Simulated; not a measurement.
# LuHg (Pm-3m): reference runs

Aim: a first look at LuHg with PBE, on the cell as given and on a disturbed one.

Program: an electronic-structure code. These are calculated values, not measurements. Logs are shortened: lines on timing, memory, paths and dates and some standing lists are left out, and cuts for length are marked.

### Step 1. The structure

It takes space group Pm-3m (No. 221, cubic). The conventional cell has a = 3.607 Å, b = 3.607 Å, c = 3.607 Å, α = 90.00°, β = 90.00°, γ = 90.00°. Around Hg (site symmetry m-3m) lie 8 Lu at 3.12 Å. Lu (site symmetry m-3m) is surrounded by 8 Hg at 3.12 Å.

### Step 2. Single point, PBE

The input, input.yaml:

```yaml
crystal:
  lattice:
    - [3.607, 0.0, 0.0]
    - [0.0, 3.607, 0.0]
    - [0.0, 0.0, 3.607]
  atoms:
    - { symbol: Hg, position: [0.0, 0.0, 0.0] }
    - { symbol: Lu, position: [0.5, 0.5, 0.5] }
kpoints:
  mp_grid: { grid: [7, 7, 7] }
scf:
  occupations: { method: fermi_dirac, width: 0.05 }
hamiltonian:
  xc: pbe
  pseudopotentials: { kind: all_electron, lapw: { basis_error: 0.001 } }
output:
  forces: true
  stress: true
  eigenvalues: true
  populations: true
```

Potentials or basis: all-electron LAPW, scalar-relativistic.

Launch:

```bash
dft run input.yaml --threads 1 --pin off --max-ram 3072MiB --backend cpu --events-out ev --progress --plain --runs-dir out
```

Log:

```text
Warning: RAYON_NUM_THREADS=1 ignored (pool sized by the plan → 1); use --threads N
Hg: projections on atomic orbitals take those of the free atom 1s2 2s2 2p6 3s2 3p6 3d10 4s2 4p6 4d10 4f14 5s2 5p6 5d10 6s2, of charge +0.00 (hamiltonian.pseudopotentials.projection_atoms)
Lu: projections on atomic orbitals take those of the free atom 1s2 2s2 2p6 3s2 3p6 3d10 4s2 4p6 4d10 4f14 5s2 5p6 5d1 6s2, of charge +0.00 (hamiltonian.pseudopotentials.projection_atoms)
LAPW: plane waves up to 7.481 Å⁻¹, error target 1.0e-3 eV per atom; small_component_spin mean_spin; Lu in spheres of 1.583 Å, 35 of its electrons in bands, Dirac shells []; Hg in spheres of 1.540 Å, 34 of its electrons in bands, Dirac shells [] (how accurate: hamiltonian.pseudopotentials.lapw.basis_error, Limitations)
Engine: dft, aarch64-unknown-linux-gnu
Pseudopotentials: kind: all_electron
Pseudopotential: Hg, LAPW, valence charge 34, lapw/all_electron/scalar/gaussian/Hg, Koelling and Harmon's equation, gaussian nucleus
Pseudopotential: Lu, LAPW, valence charge 35, lapw/all_electron/scalar/gaussian/Lu, Koelling and Harmon's equation, gaussian nucleus
Functional definition: PBE
  parameter kappa = 0.804
  parameter beta = 0.06672455060314922
  exchange = pbe_x(kappa = kappa, mu = beta*pi^2/3)
  correlation = pbe_c(beta = beta)
Crystal: 2 atoms, lattice volume = 46.929 Å³
Basis set: ecut = 213.21210195836002 eV, 341 PW (Γ), exchange–correlation at level 2
Bands: 42, of which v1, the nominal top of the filled ones, is band 35 counted from 1 (34 counted from 0)
Symmetry: 48 space group operations
Space group: Pm-3m (ITA 221), of the structure as read, at distance tolerance 3.6e-5 Å
k-points: 20 of 343
Non-local potential: Hg, projectors of the file, none
Non-local potential: Lu, projectors of the file, none
Initial density: superposition of atomic densities (chi_scale 0.1, normalization cell, long waves kept (reshape's long-wave potential 0.00 eV rms))
Initial wavefunctions: plane waves of lowest kinetic energy (no species holds an atomic orbital)
Functional: x = pbe(κ = 0.804, μ = 0.2195149727645171), c = pbe(β = 0.06672455060314922)
iter 1 solved again at ethr=1.40e-4 eV; its pass at ethr=1.00e-1 eV (dr2=9.68e-2 eV) is discarded
SCF iter   1: F=—  HF=-930074.114777 eV  |F-HF|=—  |Δ(HF+E_count)|=         —  Δρ=1.66e-2  dr2=9.70e-2  ethr=1.40e-4  ⟨swp⟩=2.9  Hψ=5269  notcnv=0
preconditioner: auto → Kerker (q_TF=auto, 2.909 Å⁻¹)  [metal: Δε(μ)=0.045 eV  Ē_g=13.873 eV  σ=0.050 eV  W_gap=0.21  n_scr=18 (ndim 8)  ℏωp=32.1 eV  f_vac=0.000  D(μ)=1.24/eV (n_scr^D=6)]
SCF iter   2: F=—  HF=-930073.857330 eV  |F-HF|=—  |Δ(HF+E_count)|=   2.57e-1  Δρ=9.84e-3  dr2=8.49e-2  ethr=1.40e-4  ⟨swp⟩=3.0  Hψ=2718  notcnv=0
SCF iter   3: F=—  HF=-930073.799803 eV  |F-HF|=—  |Δ(HF+E_count)|=   5.75e-2  Δρ=7.91e-3  dr2=4.55e-2  ethr=1.23e-4  ⟨swp⟩=2.0  Hψ=2481  notcnv=0
SCF iter   4: F=—  HF=-930073.800751 eV  |F-HF|=—  |Δ(HF+E_count)|=   9.48e-4  Δρ=3.98e-3  dr2=1.32e-2  ethr=6.59e-5  ⟨swp⟩=2.0  Hψ=2410  notcnv=0
SCF iter   5: F=—  HF=-930073.794932 eV  |F-HF|=—  |Δ(HF+E_count)|=   5.82e-3  Δρ=3.20e-3  dr2=1.03e-2  ethr=1.92e-5  ⟨swp⟩=2.0  Hψ=2441  notcnv=0
SCF iter   6: F=—  HF=-930073.794039 eV  |F-HF|=—  |Δ(HF+E_count)|=   8.93e-4  Δρ=1.44e-3  dr2=2.20e-3  ethr=1.49e-5  ⟨swp⟩=2.0  Hψ=2384  notcnv=0
iter 7 solved again at ethr=1.91e-7 eV; its pass at ethr=3.19e-6 eV (dr2=1.32e-4 eV) is discarded
SCF iter   7: F=—  HF=-930073.793734 eV  |F-HF|=—  |Δ(HF+E_count)|=   3.06e-4  Δρ=4.45e-4  dr2=1.32e-4  ethr=1.91e-7  ⟨swp⟩=2.0  Hψ=4202  notcnv=0
SCF iter   8: F=—  HF=-930073.793746 eV  |F-HF|=—  |Δ(HF+E_count)|=   1.18e-5  Δρ=1.94e-4  dr2=2.57e-5  ethr=1.91e-7  ⟨swp⟩=2.0  Hψ=2480  notcnv=0
SCF iter   9: F=—  HF=-930073.793749 eV  |F-HF|=—  |Δ(HF+E_count)|=   3.10e-6  Δρ=4.96e-5  dr2=1.73e-6  ethr=3.72e-8  ⟨swp⟩=2.6  Hψ=2500  notcnv=0
SCF iter  10: F=—  HF=-930073.793749 eV  |F-HF|=—  |Δ(HF+E_count)|=   2.81e-7  Δρ=2.42e-5  dr2=3.31e-7  ethr=2.50e-9  ⟨swp⟩=2.0  Hψ=2480  notcnv=0
SCF iter  11: F=-930073.793749 eV  HF=-930073.793749 eV  |F-HF|=9.26e-8  |Δ(HF+E_count)|=   4.83e-8  Δρ=1.09e-5  dr2=8.26e-8  ethr=4.80e-10  ⟨swp⟩=2.0  Hψ=2480  notcnv=0
SCF 1 converged in 11 iterations: F = -930073.793749 eV  dr2 = 8.26e-8
SCF converged after 11 iterations
Free energy (F): -930073.793749 eV
Harris-Foulkes:  -930073.793749 eV  (|F-HF|=9.26e-8)
Internal energy: -930073.783917 eV  (E = F + TS)
E sigma→0 (E₀):  -930073.788833 eV
Entropy (-TS):   -0.009832 eV (-4.916 meV/atom)
Fermi energy:    19.209274 eV
--- Per-component energies (eV) ---
  E_band       = -2924.638664
  E_kinetic    = 1050243.555909
  E_xc         = -18345.522984
  E_electrostatic = -1961971.816841  (all electrons and nuclei)
  E_smearing   = -0.009832  (= −TS)
  E_closure    = 0.000000  (closes the sum)
  E_atoms      = -930068.228053  (free atoms, spherical and without spin; not in F)
  Σ components = -930073.793749   (vs F -930073.793749, Δ=0.00e0)
  Basis errors (estimates in eV, not in F): energy 2.7e-4 per atom: plane waves 2.3e-4 (1.2e-4 summed), levels above the bands 1.2e-87, relativity 4.2e-8, radial functions 4.3e-5, core shells 3.8e-7; eigenvalues (radial functions only) 4.2e-6; not estimated: angular momenta, meshes, grids; target (lapw.basis_error) 1.0e-3; muffin-tin radii Lu 1.583 Å, Hg 1.540 Å
--- Forces (eV/Å), atoms counted from 1 ---
  atom   1  Hg     0.00000000     0.00000000     0.00000000
  atom   2  Lu     0.00000000    -0.00000000    -0.00000000
  max |Σ_I F_I| component: 6.57e-31 eV/Å
--- Stress (GPa, compression-positive) ---
        2.900260      -0.000000      -0.000000
       -0.000000       2.900260       0.000000
       -0.000000       0.000000       2.900260
  P = ⅓ Tr σ = 2.9003 GPa (29.003 kbar)
--- Band table (eV; the first three rows and the last of 20) ---
  k-point 0: bands = ["-168.3763", "-168.3763", "-168.3673", "-168.3673", "-168.3673", "-96.3984", "-74.4110", "-74.3987", "-74.3987", "-74.3987", "-74.3890", "-74.3890", "-74.3890", "-44.7991", "-44.7991", "-44.7991", "-37.6563", "-8.2589", "-8.2589", "-8.2589", "10.4254", "11.2126", "11.2126", "11.8901", "11.8901", "11.8901", "13.6015", "13.6015", "13.6015", "13.6056", "13.6056", "13.6056", "13.6270", "19.6900", "19.6900", "23.6586", "23.6586", "23.6586", "23.7399", "23.7399", "23.7399", "26.4664"]
  k-point 1: bands = ["-168.3763", "-168.3763", "-168.3673", "-168.3673", "-168.3673", "-96.3984", "-74.4110", "-74.3987", "-74.3987", "-74.3987", "-74.3890", "-74.3890", "-74.3890", "-44.7998", "-44.7990", "-44.7990", "-37.6552", "-8.2943", "-8.2565", "-8.2565", "10.7300", "11.2411", "11.3305", "11.8564", "11.8564", "11.8960", "13.5982", "13.6064", "13.6064", "13.6071", "13.6143", "13.6143", "13.6364", "19.3821", "19.6291", "22.2067", "22.2067", "22.6369", "23.5955", "25.4786", "25.4786", "27.9868"]
  k-point 2: bands = ["-168.3763", "-168.3763", "-168.3673", "-168.3673", "-168.3673", "-96.3984", "-74.4110", "-74.3987", "-74.3987", "-74.3987", "-74.3890", "-74.3890", "-74.3890", "-44.8014", "-44.7989", "-44.7989", "-37.6528", "-8.3727", "-8.2512", "-8.2512", "11.3061", "11.3183", "11.7833", "11.7833", "11.9090", "11.9099", "13.5856", "13.6171", "13.6171", "13.6206", "13.6336", "13.6336", "13.6581", "17.6962", "19.4877", "21.1181", "21.1181", "22.8159", "23.4553", "27.4768", "27.4768", "29.1423"]
  k-point 19: bands = ["-168.3763", "-168.3763", "-168.3673", "-168.3673", "-168.3673", "-96.3983", "-74.4110", "-74.3987", "-74.3987", "-74.3987", "-74.3890", "-74.3890", "-74.3890", "-44.8020", "-44.8020", "-44.8020", "-37.6411", "-8.3926", "-8.3926", "-8.3925", "11.4256", "11.4798", "11.4798", "12.2811", "12.2811", "13.5400", "13.5975", "13.5982", "13.5982", "13.6264", "13.6264", "13.6280", "15.9239", "17.3850", "17.3850", "19.1983", "23.1682", "23.4311", "23.4311", "25.8970", "25.8970", "26.2911"]
--- Löwdin populations: 2 sites ---
  site symbol       q [e]
     0     Hg     78.9943
     1     Lu     71.4861
  spilling = 0.003441 (of n_electrons = 151.000000)
```

Run time: 10 s. Hardware: 1 thread of Arm Neoverse V2, shared host; peak memory 0.3 GiB.

What came out:

```
Free energy            : -930073.7937 eV
Pressure               : 2.9 GPa
Band gap on the k mesh : none (metal or under the smearing width)
```

### Step 3. Single point, PBE (atoms moved at random, drawn with an rms of 0.05 Å)

input.yaml, as its differences from that of step 2:

```diff
@@ -6,4 +6,4 @@
   atoms:
-    - { symbol: Hg, position: [0.0, 0.0, 0.0] }
-    - { symbol: Lu, position: [0.5, 0.5, 0.5] }
+    - { symbol: Hg, position: [-0.011923, 0.003968, -0.001241] }
+    - { symbol: Lu, position: [0.489227, 0.501492, 0.500798] }
 kpoints:
```

Potentials or basis: all-electron LAPW, scalar-relativistic.

Launch:

```bash
dft run input.yaml --threads 1 --pin off --max-ram 3072MiB --backend cpu --events-out ev --progress --plain --runs-dir out
```

Run time: 2.1 min. Hardware: 1 thread of Arm Neoverse V2, shared host; peak memory 0.67 GiB.

The run converged. Its results:

```
Free energy            : -930073.7935 eV
Pressure               : 2.9 GPa
Largest force          : 0.037 eV/Å
Band gap on the k mesh : none (metal or under the smearing width)
```

Forces in eV/Å, atoms in the order of the input:
```
Hg   0.012 -0.027  0.022
Lu  -0.012  0.027 -0.022
```

Levels at points of the mesh, in eV from the Fermi level:
| k point | band 33 | band 34 | band 35 | band 36 | band 37 | band 38 |
| --- | --- | --- | --- | --- | --- | --- |
| (0.00, 0.00, 0.00) | -5.58 | 0.48 | 0.48 | 4.45 | 4.45 | 4.45 |

The run has no spin-orbit coupling, so splittings on Hg, Lu are missing.
